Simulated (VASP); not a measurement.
Here is a VASP 6.6.1 calculation.

File POSCAR:

```
BaO
1.0
    3.7825600000      0.0000000000      0.0000000000
   -1.8912800000      3.2757900000      0.0000000000
    0.0000000000      0.0000000000      6.5830600000
Ba O
2 2
Direct
    0.3333300000      0.6666700000      0.2500000000
    0.6666700000      0.3333300000      0.7500000000
    0.0000000000      0.0000000000      0.5000000000
    0.0000000000      0.0000000000      0.0000000000
```

The input INCAR.step1:

```
SYSTEM = BaO
PREC = Accurate
ENCUT = 520
EDIFF = 1E-5
ISMEAR = 0
SIGMA = 0.02
LREAL = .False.
LASPH = .True.
NELM = 100
ALGO = Normal
ISIF = 2
LWAVE = .True.
LCHARG = .False.
NBANDS = 24
GGA = PE
```

The input INCAR.step2:

```
SYSTEM = BaO
PREC = Accurate
ENCUT = 520
EDIFF = 1E-6
ISMEAR = 0
SIGMA = 0.02
LREAL = .False.
LASPH = .True.
NELM = 100
ALGO = Normal
ISIF = 2
LWAVE = .False.
LCHARG = .False.
GGA = PE
LHFCALC = .True.
AEXX = 0.25
PRECFOCK = Fast
NBANDS = 24
ISTART = 1
```

The input KPOINTS:

```
Automatic mesh
0
Gamma
  6 6 4
  0 0 0
```

Potentials or basis: VASP PAW PBE potentials, release 64 (Ba_sv, O).

Launch:

```sh
$ cat potpaw_PBE.64/Ba_sv/POTCAR potpaw_PBE.64/O/POTCAR > POTCAR
$ cp INCAR.step1 INCAR
$ mpirun -np 1 vasp_std > vasp.out
$ cp INCAR.step2 INCAR
$ mpirun -np 1 vasp_std > vasp.out
```

(1) Estimate the pressure.

(2) Predict the band gap on the k mesh.

Answers

(1) 1.9 GPa.

(2) 4.40 eV, indirect (least direct gap 4.47 eV).

Caveat: the PAW data sets were made with another functional, which shifts forces and pressure a little; spin-orbit coupling is left out, which moves the levels of the heavy elements.

The PBE0 single point behind this (4 atoms in its input) took 83 min on one MPI rank of AMD EPYC 9R45 (Zen 5). The host was shared with other jobs.
